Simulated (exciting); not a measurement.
Runs of exciting sodium on SnS. Symmetry: Fm-3m, No. 225, cubic system. The conventional cell has a = 5.722 Å, b = 5.722 Å, c = 5.722 Å, α = 90.00°, β = 90.00°, γ = 90.00°. Around Sn (site symmetry m-3m) lie 6 S at 2.86 Å. S (site symmetry m-3m) is surrounded by 6 Sn at 2.86 Å. Measurements of this composition are mostly on another form, of space group No. 62.

| task | level | cell | smearing | outputlevel | gap on the mesh (eV) |
| --- | --- | --- | --- | --- | --- |
| density of states | PBEsol | Fm-3m, 23.41 Å³/atom | gaussian 0.05 eV | normal | (a) |
| single point | PBEsol | Fm-3m, 24.39 Å³/atom | gaussian 0.1 eV | normal | 0.66 |
| single point | PBE | Fm-3m, 24.39 Å³/atom | gaussian 0.02 eV | low | 0.63 |
| single point | LDA | Fm-3m, 24.39 Å³/atom | fermi-dirac 0.02 eV | normal | 0.66 |

Alike in all rows: potentials or basis all-electron LAPW+lo, shipped species files, valence relativity iora*; no spin polarisation; k mesh 8 × 8 × 8; rgkmax 7.5.

Task: Fill in the values left out.

Result: (a) 0.71.

Caveats: spin-orbit coupling is left out, which moves the levels of the heavy elements; the tetrahedron DOS on this energy grid can lose part of the weight of narrow d or f bands (some runs).

A k mesh can miss the band edges, and the runs leave out spin-orbit coupling on Sn.

Cost: 4 timed runs behind this (inputs of 2 atoms) took 65 to 74 s of wall time each, on one thread of Arm Neoverse V2. Of these: LDA single point, 71 s; PBEsol single point, 72 s; PBE single point, 74 s. Launch command: `OMP_NUM_THREADS=1 exciting_smp`. This isn't a like-for-like benchmark. The hosts were shared with other jobs.
